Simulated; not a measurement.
## GaAs: moving As off its site

GaAs, F-43m, a = 5.654 Å (as given, not relaxed at this level: 0.5 GPa). The program: r2SCAN, PAW, 500 eV, Γ-centred 8×8×8 mesh on 2 atoms, Gaussian smearing 0.05 eV; no spin polarisation.

```yaml
crystal:
  lattice:
    - [0.00000, 2.82685, 2.82685]
    - [2.82685, 0.00000, 2.82685]
    - [2.82685, 2.82685, 0.00000]
  atoms:
    - { symbol: Ga, position: [0.00000, 0.00000, 0.00000] }
    - { symbol: As, position: [0.75000, 0.75000, 0.75000] }
```

Atom 2 (As) moves by x along the unit vector (0.577, -0.577, -0.577), with its periodic images; all else is held. y is the free energy of the cell over the start, F the force along the path summed over the moved atoms.

| x (Å) | y (meV) | F (eV/Å) |
| --- | --- | --- |
| -0.200 | ? | ? |
| -0.150 | 90.2 | 1.10 |
| -0.100 | 42.5 | 0.80 |
| -0.050 | 11.2 | 0.44 |
| 0.000 | 0.0 | 0.00 |
| 0.050 | 12.5 | -0.51 |
| 0.100 | 52.9 | -1.11 |
| 0.150 | 125.5 | -1.81 |
| 0.175 | 175.4 | -2.19 |
| 0.200 | 235.2 | -2.60 |

Question: Fit y = c2 x² + c3 x³ + c4 x⁴ to the energies of the other rows, give the force constant, and predict energy and force of the missing row.

Answer: Least squares on the rows shown. y = 4743.5 x² + 5229.5 x³ + 2256.0 x⁴. The force constant is 2 c2 = 9.49 eV/Å² (for all images moving together, not for a lone atom). With two atoms in a cubic cell this is the optical mode at Γ without the LO field: ω = 521.5 √(2 c2/μ) = 267 cm⁻¹ for μ = 36.11 u. The force −dy/dx at the missing row is 1.34 eV/Å (computed 1.33). At x = -0.200 the fit asked for gives 151.5 meV. The run gave 151.1 meV, so the fit is 0.4 meV too high, a small miss on the scale of the series.

Time and hardware: 10 of the runs behind this (r2SCAN single point; inputs of 2 atoms) took 5.2 to 21 s of wall time each (median 5.5 s), on one thread of AMD EPYC (Zen 3) or Intel Xeon 6975P-C (Granite Rapids). Launch command: `dft run input.yaml --threads 1 --pin off --max-ram 2560MiB --backend cpu --events-out ev --progress --plain --runs-dir out`. The hosts were shared, and the program was a development build.
